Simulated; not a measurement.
## TlCl: relaxation of cell and atoms with BLYP

Crystal: TlCl.

```
Tl Cl
1.0
     3.83400    0.00000    0.00000
     0.00000    3.83400    0.00000
     0.00000    0.00000    3.83400
Tl Cl
1 1
Direct
  0.00000 0.00000 0.00000
  0.50000 0.50000 0.50000
```

- Program: an electronic-structure code
- Task: relaxation of cell and atoms
- Functional: BLYP
- Potentials or basis: built-in PAW
- Cutoff: 420 eV (not typed: the program's choice for these potentials)
- k mesh: 7 × 7 × 7
- Occupations: fermi-dirac, width 0.05 eV
- Spin: no spin polarisation

```yaml
Relaxed_volume: 32.45 Å³/atom
Relaxed_cell: a = 4.018 Å, b = 4.018 Å, c = 4.018 Å, α = 90.00°, β = 90.00°, γ = 90.00°
Space_group_after_relaxing_to_0.05_Å: Pm-3m (No. 221)
Energy_gained_by_relaxing: 41.8 meV/atom
Ionic_steps: 5
Pressure_after_relaxing: 0.0 GPa
Band_gap_on_the_k_mesh: 2.76 eV
```

The path:
```
step  energy change (eV)  largest force (eV/Å)  volume (Å³)
   1              0.0000                0.0000        56.36
   2             -0.0710                0.0000        61.35
   3             -0.0822                0.0000        64.03
   4             -0.0827                0.0000        64.89
   5             -0.0836                0.0000        64.89
```

Final structure:
```
Tl Cl
1.0
     4.01849    0.00000    0.00000
     0.00000    4.01849    0.00000
     0.00000    0.00000    4.01849
Tl Cl
1 1
Cartesian
  0.0000 0.0000 0.0000
  2.0092 2.0092 2.0092
```

Run time: 7.7 s on 2 threads of Intel(R) Xeon(R) Processor @ 2.50GHz (Skylake/Cascade Lake), on a shared host, peak memory 0.34 GiB.

Caveat: the volume moved by over 15 %; odd divisions of the mesh miss points on the zone boundary, where band edges often lie, so the gap on the mesh can be too wide; the plane-wave basis is chosen anew once the cell has moved, so the energies of steps on either side of that aren't comparable; spin-orbit coupling is left out, which as a rule narrows the gap of such compounds by several tenths of an eV; the volume moved by +15 % from the deposited cell, more than functionals usually miss; the PAW data sets come from PBE, with cores solved anew for the run's functional, which leaves a small shift of forces and pressure. BLYP gives volumes clearly too large for solids.
